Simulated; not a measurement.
The system is FeGe.

```
Ge Fe
1.0
     4.99760    0.00000    0.00000
    -2.49880    4.32805    0.00000
     0.00000    0.00000    4.11576
Ge Fe
3 3
Direct
  0.66667 0.33333 0.50000
  0.33333 0.66667 0.50000
  0.00000 0.00000 0.00000
  0.00000 0.50000 0.00000
  0.50000 0.50000 0.00000
  0.50000 0.00000 0.00000
```

The cell is a database's computed one.

Base run:

- Program: an electronic-structure code
- Functional: LDA
- Potentials or basis: all-electron LAPW, scalar-relativistic
- Cutoff: 280 eV
- Density cutoff: 1121 eV
- Basis error allowed: 0.002 eV/atom
- k mesh: 6 × 6 × 7
- Occupations: fermi-dirac, width 0.05 eV
- Spin: collinear spin, ferromagnetic start
- Starting moments: [0.0, 0.0, 0.0, 3.0, 3.0, 3.0] μB

Its results: pressure -14.7 GPa; net moment 4.06 μB per cell; site moments Ge -0.05, -0.07; Fe +1.44 μB.

The run is repeated on the same cell with these changes: functional from LDA to r2SCAN. What comes out?

Pressure -0.8 GPa; net moment 6.63 μB per cell; site moments Ge -0.08, -0.13; Fe +2.39 μB.

Not every run made on this cell is shown here.

Wall times with 6 atoms in the input: LDA band structure, 2 min; r2SCAN band structure, 2.7 min. They ran on 4 threads of Intel Xeon at 2.5 GHz (Skylake/Cascade Lake). Each time covers all that its run computed. The hosts were shared, and the program was a development build.
